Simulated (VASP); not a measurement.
# Ta2H (C222) in VASP: settings compared

The runs below take Ta2H through relaxation of cell and atoms, with PBEsol, RPBE.

Program: VASP 6.6.1. These are calculated values, not measurements. Logs are shortened: lines on timing, memory, paths and dates and some standing lists are left out, and cuts for length are marked.

### Step 1. Starting point

The structure is orthorhombic, space group C222 (No. 21). Conventional cell: a = 3.441 Å, b = 4.743 Å, c = 4.759 Å, α = 90.00°, β = 90.00°, γ = 90.00°. Ta (site symmetry 2) is surrounded by 2 H at 1.93 Å. Around H (site symmetry 222) lie 4 Ta at 1.93 Å.

The cell comes from a database or a generator and needn't be the stable form of this composition.

### Step 2. Relaxation of cell and atoms, PBEsol

INCAR reads:

```
SYSTEM = Ta2H
PREC = Accurate
ENCUT = 580
EDIFF = 1E-7
ISMEAR = 0
SIGMA = 0.1
LREAL = .FALSE.
LASPH = .TRUE.
NELM = 80
ALGO = Fast
ISIF = 3
LWAVE = .FALSE.
LCHARG = .FALSE.
GGA = PS
IBRION = 2
NSW = 90
EDIFFG = -0.005
```

KPOINTS reads:

```
regular mesh
0
G
  16 16 10
  0 0 0
```

POSCAR reads:

```
Ta2H
1.0
    1.7204951100     -2.3714690300      0.0000000000
    1.7204951100      2.3714690300      0.0000000000
    0.0000000000      0.0000000000      4.7585693900
Ta H
2 1
Direct
    0.0000000000      0.5000000000      0.2645697700
    0.5000000000      0.0000000000      0.7354302300
    0.0000000000      0.0000000000      0.0000000000
```

Potentials or basis: VASP PAW PBE potentials, release 64 (Ta, H).

Launch:

```bash
cat potpaw_PBE.64/Ta/POTCAR potpaw_PBE.64/H/POTCAR > POTCAR
mpirun -np 1 vasp_std > vasp.out
```

OUTCAR:

```text
SYSTEM = Ta2H
   PREC = Accurate
   ENCUT = 580
   EDIFF = 1E-7
   ISMEAR = 0
   LREAL = .FALSE.
   LASPH = .TRUE.
   NELM = 80
   ISIF = 3
   GGA = PS
   IBRION = 2
   NSW = 90
   EDIFFG = -0.005

 ion  position               nearest neighbor table
   1  0.000  0.500  0.265-   3 1.93   3 1.93   2 2.82   2 2.82   2 3.05   2 3.05   2 3.26   2 3.26
                             2 3.46   2 3.46
   2  0.500  0.000  0.735-   3 1.93   3 1.93   1 2.82   1 2.82   1 3.05   1 3.05   1 3.26   1 3.26
                             1 3.46   1 3.46
   3  0.000  0.000  0.000-   1 1.93   2 1.93   1 1.93   2 1.93

  LATTYP: Found a base centered orthorhombic cell.
 ALAT       =     3.4409902200
 B/A-ratio  =     1.3783642954
 C/A-ratio  =     1.3829069790

  Lattice vectors:

 A1 = (   1.7204951100,  -2.3714690300,   0.0000000000)
 A2 = (   1.7204951100,   2.3714690300,   0.0000000000)
 A3 = (   0.0000000000,   0.0000000000,   4.7585693900)

Analysis of symmetry for initial positions (statically):
=====================================================================
 Subroutine PRICEL returns:
 Original cell was already a primitive cell.

 Routine SETGRP: Setting up the symmetry group for a
 base centered orthorhombic supercell.

 Subroutine GETGRP returns: Found  4 space group operations
 (whereof  4 operations were pure point group operations)
 out of a pool of  8 trial point group operations.

The static configuration has the point symmetry D_2 .

Analysis of symmetry for dynamics (positions and initial velocities):
=====================================================================
 Subroutine PRICEL returns:
 Original cell was already a primitive cell.

 Routine SETGRP: Setting up the symmetry group for a
 base centered orthorhombic supercell.

 Subroutine GETGRP returns: Found  4 space group operations
 (whereof  4 operations were pure point group operations)
 out of a pool of  8 trial point group operations.

The dynamic configuration has the point symmetry D_2 .

 Subroutine INISYM returns: Found  4 space group operations
 (whereof  4 operations are pure point group operations),
 and found     1 'primitive' translations

----------------------------------------------------------------------------------------

                                     Primitive cell

  volume of cell :      38.8309

[... 102 lines left out ...]
   NUPDOWN=      -1.0000    fix difference up-down
   EMIN   =  10.00;   EMAX   =-10.00  energy-range for DOS
   EFERMI =   0.00;   METHOD = LEGACY
   ISMEAR =     0;   SIGMA  =   0.10  broadening in eV -4-tet -1-fermi 0-gaus
   EFERMI_NEDOS =   21; number of points for ismear=-14 and -15
   IALGO  =     68    algorithm
   IMIX   =      4    mixing-type and parameters
     AMIX     =   0.40;   BMIX     =  1.00
     AMIX_MAG =   1.60;   BMIX_MAG =  1.00
  volume/ion in A,a.u.               =      12.94        87.35
  Fermi-wavevector in a.u.,A,eV,Ry     =   1.075177  2.031790 15.728410  1.156006
  Thomas-Fermi vector in A             =   2.211026
   LORBIT       =      0    0 simple, 1 ext, 2 COOP (PROOUT), +10 PAW based schemes
   GGA     = PS    functional components
   LHFCALC =     F    Hartree Fock is set to
   AEXX    =    0.0000 exact exchange contribution
   IVDW    =     0    specifies the selected vdW correction
   LEPSILON=     F    determine dielectric tensor
   LRPA    =     F    only Hartree local field effects (RPA)
 conjugate gradient relaxation of ions
 non-spin polarized calculation
 RMM-DIIS sequential band-by-band and
 Gauss-broadening in eV      SIGMA  =   0.10
  energy-cutoff  :      580.00
  volume of cell :       38.83
 maximum number of plane-waves:      1258
   NGX = 11   NGY = 11   NGZ = 19

--------------------------------------- Ionic step        1  -------------------------------------------

 number of electron      10.9999999 magnetization

 Free energy of the ion-electron system (eV)
  ---------------------------------------------------
  ext. energy  EPLUGINS =         0.00000000
  ---------------------------------------------------
  free energy    TOTEN  =       -29.05179107 eV

  energy without entropy =      -29.04417282  energy(sigma->0) =      -29.04798194

------------------------ aborting loop because EDIFF is reached ----------------------------------------

  FORCE on cell =-STRESS in cart. coord.  units (eV):
  Direction    XX          YY          ZZ          XY          YZ          ZX
  --------------------------------------------------------------------------------------
  -------------------------------------------------------------------------------------
  Total       -1.7186293     -1.1814985     -1.1138207      0.0000000      0.0000000      0.0000000
  in kB      -70.9113077    -48.7490833    -45.9566719      0.0000000      0.0000000      0.0000000
  external PRESSURE =     -55.2056876 kB  Pullay stress =       0.0000000 kB
[... 209 lines left out ...]
--------------------------------------- Ionic step        7  -------------------------------------------

 number of electron      11.0000000 magnetization

 Free energy of the ion-electron system (eV)
  ---------------------------------------------------
  ext. energy  EPLUGINS =         0.00000000
  ---------------------------------------------------
  free energy    TOTEN  =       -29.07467165 eV

  energy without entropy =      -29.06786385  energy(sigma->0) =      -29.07126775

 E-fermi :   5.7531     XC(G=0): -12.5149

 val. band max:        5.7512467146   @ k =   0.3750   0.1250   0.4000
 cond. band min:       5.7580789558   @ k =  -0.1875   0.0625   0.2000
 fundamental gap:      0.0068322412
 Fermi energy:         5.7531218738

 k-point     1 :       0.0000    0.0000    0.0000
  band No.  band energies     occupation
      1      -4.0748      2.00000
      2       1.1914      2.00000
      3       2.7181      2.00000
      4       5.1011      2.00000
      5       6.0530      0.00002
      6       6.0771      0.00000
      7       6.5072      0.00000
      8       8.9731      0.00000
      9       9.2492      0.00000
[... 265 lines left out ...]
 k-point    24 :      -0.0625    0.0625    0.0000
  band No.  band energies     occupation
      1      -3.9363      2.00000
      2       1.3451      2.00000
      3       2.7595      2.00000
      4       4.9887      2.00000
      5       5.9426      0.00738
      6       6.2384      0.00000
      7       6.4195      0.00000
      8       8.7810      0.00000
      9       9.0182      0.00000

 [... further k-points ...]
[... 5 lines left out ...]
  --------------------------------------------------------------------------------------
  -------------------------------------------------------------------------------------
  Total        0.0030782      0.0073098     -0.0071855      0.0000000      0.0000000      0.0000000
  in kB        0.1305121      0.3099240     -0.3046568      0.0000000      0.0000000      0.0000000
  external PRESSURE =       0.0452598 kB  Pullay stress =       0.0000000 kB
[... 18 lines left out ...]
  FREE ENERGIE OF THE ION-ELECTRON SYSTEM (eV)
  ---------------------------------------------------
  free  energy   TOTEN  =       -29.0746716498 eV

  energy  without entropy=      -29.0678638477  energy(sigma->0) =      -29.07126775

 reached required accuracy - stopping structural energy minimisation
```

CONTCAR:

```text
Ta2H
   1.00000000000000
     1.6828152851905460   -2.3622530628449030    0.0000000000000000
     1.6828152851905460    2.3622530628449030    0.0000000000000000
     0.0000000000000000    0.0000000000000000    4.7529844136203829
  Ta              H
     2     1
Direct
     0.0000000000000000    0.5000000000000000    0.2654120031253502
     0.5000000000000000    1.0000000000000000    0.7345879968746499
     0.0000000000000000    0.0000000000000000    0.0000000000000000

  0.00000000E+00  0.00000000E+00  0.00000000E+00
  0.00000000E+00  0.00000000E+00  0.00000000E+00
  0.00000000E+00  0.00000000E+00  0.00000000E+00
```

Run time: 5 min. Hardware: 1 thread of Intel Xeon Platinum 8488C (Sapphire Rapids), shared host; peak memory 0.37 GiB.

Results:

- Free energy: -29.0747 eV
- Relaxed volume: 12.60 Å³/atom
- Relaxed cell: a = 2.900 Å, b = 2.900 Å, c = 4.753 Å, α = 90.00°, β = 90.00°, γ = 109.07°
- Space group after relaxing (to 0.05 Å): C222 (No. 21)
- Energy gained by relaxing: 7.6 meV/atom
- Ionic steps: 7
- Pressure after relaxing: 0.0 GPa
- Band gap on the k mesh: none (metal or under the smearing width)

The path:
```
step  energy change (eV)  largest force (eV/Å)  pressure (GPa)  volume (Å³)
   1              0.0000                0.1334           -5.52        38.83
   2              0.0202                0.0911            9.53        36.38
   3             -0.0196                0.0508            0.24        37.80
   4             -0.0223                0.0159            0.06        37.80
   5             -0.0227                0.0530           -0.02        37.80
   6             -0.0227                0.0552           -0.03        37.80
   7             -0.0229                0.0016            0.00        37.79
```

Final structure:
```
Ta H
1.0
     1.68282   -2.36225    0.00000
     1.68282    2.36225    0.00000
     0.00000    0.00000    4.75298
Ta H
2 1
Direct
  0.00000 0.50000 0.26541
  0.50000 0.00000 0.73459
  0.00000 0.00000 0.00000
```

Levels at points of the mesh, in eV from the Fermi level:
| k point | band 2 | band 3 | band 4 | band 5 | band 6 | band 7 | band 8 | band 9 |
| --- | --- | --- | --- | --- | --- | --- | --- | --- |
| (0.00, 0.00, 0.00) | -4.56 | -3.04 | -0.65 | 0.30 | 0.32 | 0.75 | 3.22 | 3.50 |
| (0.50, 0.00, 0.00) | -3.31 | -2.73 | -1.81 | -0.80 | -0.79 | 2.83 | 3.01 | 4.27 |
| (0.50, 0.50, 0.00) | -4.55 | -3.92 | -2.31 | -0.09 | 3.35 | 3.83 | 6.12 | 6.25 |
| (0.00, 0.00, 0.50) | -5.92 | -2.25 | -1.15 | -0.75 | 0.38 | 2.37 | 3.00 | 3.08 |
| (0.50, 0.00, 0.50) | -4.50 | -1.87 | -1.76 | -0.40 | 1.04 | 3.18 | 3.28 | 4.35 |
| (0.50, 0.50, 0.50) | -3.13 | -3.08 | -2.15 | 0.33 | 0.44 | 0.73 | 1.61 | 6.09 |

Caveat: the PAW data sets were made with another functional, which shifts forces and pressure a little.

### Step 3. Relaxation of cell and atoms, RPBE

Changes to INCAR since step 2:

```diff
@@ -2,3 +2,3 @@
 PREC = Accurate
-ENCUT = 580
+ENCUT = 600
 EDIFF = 1E-7
@@ -13,3 +13,3 @@
 LCHARG = .FALSE.
-GGA = PS
+GGA = RP
 IBRION = 2
```

KPOINTS is that of step 2.

POSCAR is that of step 2.

Potentials or basis: VASP PAW PBE potentials, release 64 (Ta_pv, H).

Launch:

```bash
cat potpaw_PBE.64/Ta_pv/POTCAR potpaw_PBE.64/H/POTCAR > POTCAR
mpirun -np 1 vasp_std > vasp.out
```

It took 12 min on 1 thread of Intel Xeon Platinum 8488C (Sapphire Rapids), shared host; peak memory 0.42 GiB.

The run converged. Its results:

```
Free energy                            : -26.4542 eV
Relaxed volume                         : 13.28 Å³/atom
Relaxed cell                           : a = 2.952 Å, b = 2.952 Å, c = 4.820 Å, α = 90.00°, β = 90.00°, γ = 108.51°
Space group after relaxing (to 0.05 Å) : C222 (No. 21)
Energy gained by relaxing              : 6.2 meV/atom
Ionic steps                            : 10
Pressure after relaxing                : 0.0 GPa
Band gap on the k mesh                 : none (metal or under the smearing width)
```

Forces on the atoms (eV/Å):
```
Ta   0.000  0.000  0.003
Ta   0.000  0.000 -0.003
H    0.000  0.000  0.000
```

Step by step:
```tsv
step	energy change (eV)	largest force (eV/Å)	pressure (GPa)	volume (Å³)
1	0.0000	0.0316	5.53	38.83
2	0.0162	0.0708	-6.97	41.40
3	-0.0182	0.0145	-0.11	39.89
4	-0.0182	0.0137	0.00	39.87
5	-0.0185	0.0018	0.03	39.85
6	-0.0186	0.0199	0.06	39.83
7	-0.0186	0.0172	0.06	39.84
8	-0.0186	0.0001	-0.10	39.86
9	-0.0186	0.0062	-0.05	39.86
10	-0.0186	0.0030	0.03	39.84
```

Final structure:
```xyz
3
Lattice="1.7246 -2.3962 0.0000 1.7246 2.3962 0.0000 0.0000 0.0000 4.8201" Properties=species:S:1:pos:R:3 pbc="T T T"
Ta    2.5869   -1.1981    1.2748
Ta    2.5869    1.1981    3.5454
H     1.7246    2.3962    0.0000
```

Levels at points of the mesh, in eV from the Fermi level:
```
           k point  band 10  band 11  band 12  band 13  band 14  band 15
(0.00, 0.00, 0.00)    -0.68     0.29     0.30     0.77     3.03     3.42
(0.50, 0.00, 0.00)    -1.68    -0.81    -0.78     2.74     2.89     3.93
(0.50, 0.50, 0.00)    -2.20    -0.21     3.29     3.71     5.69     5.74
(0.00, 0.00, 0.50)    -1.08    -0.70     0.36     2.25     2.87     2.98
(0.50, 0.00, 0.50)    -1.56    -0.60     0.77     2.98     3.07     4.11
(0.50, 0.50, 0.50)    -1.98     0.30     0.33     0.75     1.53     5.78
```

Caveat: the PAW data sets were made with another functional, which shifts forces and pressure a little.
